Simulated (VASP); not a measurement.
# GaS: binding between layers

GaS, P6_3/mmc (no. 194), 8 atoms in the cell. BLYP with D4; PAW potentials Ga_d, S (PBE set).

## Input

INCAR:
```
PREC = Accurate
ENCUT = 520
EDIFF = 1E-6
ISMEAR = 0
SIGMA = 0.02
LREAL = False
LASPH = True
GGA_COMPAT = False
ALGO = Normal
NELM = 150
ISIF = 2
LWAVE = False
LCHARG = False
GGA = B5
ALDAX = 1.0
AGGAX = 1.0
AGGAC = 1.0
ALDAC = 0.0
IVDW = 13
VDW_S6 = 1.0
VDW_S8 = 2.34076671
VDW_A1 = 0.44488865
VDW_A2 = 4.0933009
KPAR = 4
```

KPOINTS.step1:
```
k-points
0
Gamma
  6 6 3
```

KPOINTS.step4:
```
k-points
0
Gamma
  6 6 2
```

KPOINTS.step11:
```
k-points
0
Gamma
  6 6 1
```

POSCAR.step1:
```
GaS
1.0
    3.5850000000      0.0000000000      0.0000000000
   -1.7925000000      3.1047010726      0.0000000000
    0.0000000000      0.0000000000     14.6000000000
Ga S
4 4
Direct
    0.6666666670      0.3333333330      0.8503424660
    0.3333333330      0.6666666670      0.3503424660
    0.6666666670      0.3333333330      0.6804794520
    0.3333333330      0.6666666670      0.1804794520
    0.6666666670      0.3333333330      0.4246575340
    0.3333333330      0.6666666670      0.9246575340
    0.6666666670      0.3333333330      0.1061643840
    0.3333333330      0.6666666670      0.6061643840
```

POSCAR.step2:
```
GaS
1.0
    3.5850000000      0.0000000000      0.0000000000
   -1.7925000000      3.1047010726      0.0000000000
    0.0000000000      0.0000000000     14.9000000000
Ga S
4 4
Direct
    0.6666666670      0.3333333330      0.8432885910
    0.3333333330      0.6666666670      0.3432885910
    0.6666666670      0.3333333330      0.6768456380
    0.3333333330      0.6666666670      0.1768456380
    0.6666666670      0.3333333330      0.4161073830
    0.3333333330      0.6666666670      0.9161073830
    0.6666666670      0.3333333330      0.1040268460
    0.3333333330      0.6666666670      0.6040268460
```

POSCAR.step3:
```
GaS
1.0
    3.5850000000      0.0000000000      0.0000000000
   -1.7925000000      3.1047010726      0.0000000000
    0.0000000000      0.0000000000     15.2000000000
Ga S
4 4
Direct
    0.6666666670      0.3333333330      0.8365131580
    0.3333333330      0.6666666670      0.3365131580
    0.6666666670      0.3333333330      0.6733552630
    0.3333333330      0.6666666670      0.1733552630
    0.6666666670      0.3333333330      0.4078947370
    0.3333333330      0.6666666670      0.9078947370
    0.6666666670      0.3333333330      0.1019736840
    0.3333333330      0.6666666670      0.6019736840
```

POSCAR.step4:
```
GaS
1.0
    3.5850000000      0.0000000000      0.0000000000
   -1.7925000000      3.1047010726      0.0000000000
    0.0000000000      0.0000000000     15.5000000000
Ga S
4 4
Direct
    0.6666666670      0.3333333330      0.8300000000
    0.3333333330      0.6666666670      0.3300000000
    0.6666666670      0.3333333330      0.6700000000
    0.3333333330      0.6666666670      0.1700000000
    0.6666666670      0.3333333330      0.4000000000
    0.3333333330      0.6666666670      0.9000000000
    0.6666666670      0.3333333330      0.1000000000
    0.3333333330      0.6666666670      0.6000000000
```

POSCAR.step5:
```
GaS
1.0
    3.5850000000      0.0000000000      0.0000000000
   -1.7925000000      3.1047010726      0.0000000000
    0.0000000000      0.0000000000     15.8000000000
Ga S
4 4
Direct
    0.6666666670      0.3333333330      0.8237341770
    0.3333333330      0.6666666670      0.3237341770
    0.6666666670      0.3333333330      0.6667721520
    0.3333333330      0.6666666670      0.1667721520
    0.6666666670      0.3333333330      0.3924050630
    0.3333333330      0.6666666670      0.8924050630
    0.6666666670      0.3333333330      0.0981012660
    0.3333333330      0.6666666670      0.5981012660
```

POSCAR.step6:
```
GaS
1.0
    3.5850000000      0.0000000000      0.0000000000
   -1.7925000000      3.1047010726      0.0000000000
    0.0000000000      0.0000000000     16.1000000000
Ga S
4 4
Direct
    0.6666666670      0.3333333330      0.8177018630
    0.3333333330      0.6666666670      0.3177018630
    0.6666666670      0.3333333330      0.6636645960
    0.3333333330      0.6666666670      0.1636645960
    0.6666666670      0.3333333330      0.3850931680
    0.3333333330      0.6666666670      0.8850931680
    0.6666666670      0.3333333330      0.0962732920
    0.3333333330      0.6666666670      0.5962732920
```

POSCAR.step7:
```
GaS
1.0
    3.5850000000      0.0000000000      0.0000000000
   -1.7925000000      3.1047010726      0.0000000000
    0.0000000000      0.0000000000     16.5000000000
Ga S
4 4
Direct
    0.6666666670      0.3333333330      0.8100000000
    0.3333333330      0.6666666670      0.3100000000
    0.6666666670      0.3333333330      0.6596969700
    0.3333333330      0.6666666670      0.1596969700
    0.6666666670      0.3333333330      0.3757575760
    0.3333333330      0.6666666670      0.8757575760
    0.6666666670      0.3333333330      0.0939393940
    0.3333333330      0.6666666670      0.5939393940
```

POSCAR.step8:
```
GaS
1.0
    3.5850000000      0.0000000000      0.0000000000
   -1.7925000000      3.1047010726      0.0000000000
    0.0000000000      0.0000000000     17.1000000000
Ga S
4 4
Direct
    0.6666666670      0.3333333330      0.7991228070
    0.3333333330      0.6666666670      0.2991228070
    0.6666666670      0.3333333330      0.6540935670
    0.3333333330      0.6666666670      0.1540935670
    0.6666666670      0.3333333330      0.3625730990
    0.3333333330      0.6666666670      0.8625730990
    0.6666666670      0.3333333330      0.0906432750
    0.3333333330      0.6666666670      0.5906432750
```

POSCAR.step9:
```
GaS
1.0
    3.5850000000      0.0000000000      0.0000000000
   -1.7925000000      3.1047010726      0.0000000000
    0.0000000000      0.0000000000     17.9000000000
Ga S
4 4
Direct
    0.6666666670      0.3333333330      0.7857541900
    0.3333333330      0.6666666670      0.2857541900
    0.6666666670      0.3333333330      0.6472067040
    0.3333333330      0.6666666670      0.1472067040
    0.6666666670      0.3333333330      0.3463687150
    0.3333333330      0.6666666670      0.8463687150
    0.6666666670      0.3333333330      0.0865921790
    0.3333333330      0.6666666670      0.5865921790
```

POSCAR.step10:
```
GaS
1.0
    3.5850000000      0.0000000000      0.0000000000
   -1.7925000000      3.1047010726      0.0000000000
    0.0000000000      0.0000000000     21.5000000000
Ga S
4 4
Direct
    0.6666666670      0.3333333330      0.7379069770
    0.3333333330      0.6666666670      0.2379069770
    0.6666666670      0.3333333330      0.6225581400
    0.3333333330      0.6666666670      0.1225581400
    0.6666666670      0.3333333330      0.2883720930
    0.3333333330      0.6666666670      0.7883720930
    0.6666666670      0.3333333330      0.0720930230
    0.3333333330      0.6666666670      0.5720930230
```

POSCAR.step11:
```
GaS
1.0
    3.5850000000      0.0000000000      0.0000000000
   -1.7925000000      3.1047010726      0.0000000000
    0.0000000000      0.0000000000     31.5000000000
Ga S
4 4
Direct
    0.6666666670      0.3333333330      0.6623809520
    0.3333333330      0.6666666670      0.1623809520
    0.6666666670      0.3333333330      0.5836507940
    0.3333333330      0.6666666670      0.0836507940
    0.6666666670      0.3333333330      0.1968253970
    0.3333333330      0.6666666670      0.6968253970
    0.6666666670      0.3333333330      0.0492063490
    0.3333333330      0.6666666670      0.5492063490
```

Commands (each step's output is kept before the next begins):
```
cat potpaw_PBE.64/Ga_d/POTCAR potpaw_PBE.64/S/POTCAR > POTCAR
cp KPOINTS.step1 KPOINTS
cp POSCAR.step1 POSCAR
mpirun -np 4 vasp_std > vasp.out
rm WAVECAR CHG
cp POSCAR.step2 POSCAR
mpirun -np 4 vasp_std > vasp.out
rm WAVECAR CHG
cp POSCAR.step3 POSCAR
mpirun -np 4 vasp_std > vasp.out
rm WAVECAR CHG
cp KPOINTS.step4 KPOINTS
cp POSCAR.step4 POSCAR
mpirun -np 4 vasp_std > vasp.out
rm WAVECAR CHG
cp POSCAR.step5 POSCAR
mpirun -np 4 vasp_std > vasp.out
rm WAVECAR CHG
cp POSCAR.step6 POSCAR
mpirun -np 4 vasp_std > vasp.out
rm WAVECAR CHG
cp POSCAR.step7 POSCAR
mpirun -np 4 vasp_std > vasp.out
rm WAVECAR CHG
cp POSCAR.step8 POSCAR
mpirun -np 4 vasp_std > vasp.out
rm WAVECAR CHG
cp POSCAR.step9 POSCAR
mpirun -np 4 vasp_std > vasp.out
rm WAVECAR CHG
cp POSCAR.step10 POSCAR
mpirun -np 4 vasp_std > vasp.out
rm WAVECAR CHG
cp KPOINTS.step11 KPOINTS
cp POSCAR.step11 POSCAR
mpirun -np 4 vasp_std > vasp.out
```

## Result

- Binding energy, rigid layers (meV/Å²): 34
- Best gap between layers (Å): 2.9

Rigid layers pulled apart:

| Gap (Å) | Energy (meV/Å² a gap) | Dispersion term (eV/cell) |
|---|---|---|
| 2.65 | -31.10 | -5.8803 |
| 2.80 | -33.56 | -5.7452 |
| 2.95 | -33.77 | -5.6159 |
| 3.10 | -32.50 | -5.4938 |
| 3.25 | -30.35 | -5.3801 |
| 3.40 | -27.74 | -5.2757 |
| 3.60 | -24.04 | -5.1522 |
| 3.90 | -18.82 | -5.0002 |
| 4.30 | -13.31 | -4.8531 |
| 6.10 | -3.37 | -4.6011 |
| 11.10 | 0.00 | -4.5275 |

VASP 6.6.1 took 544 s on 4 cores (Intel Xeon 6975P-C (Granite Rapids)), a shared host.
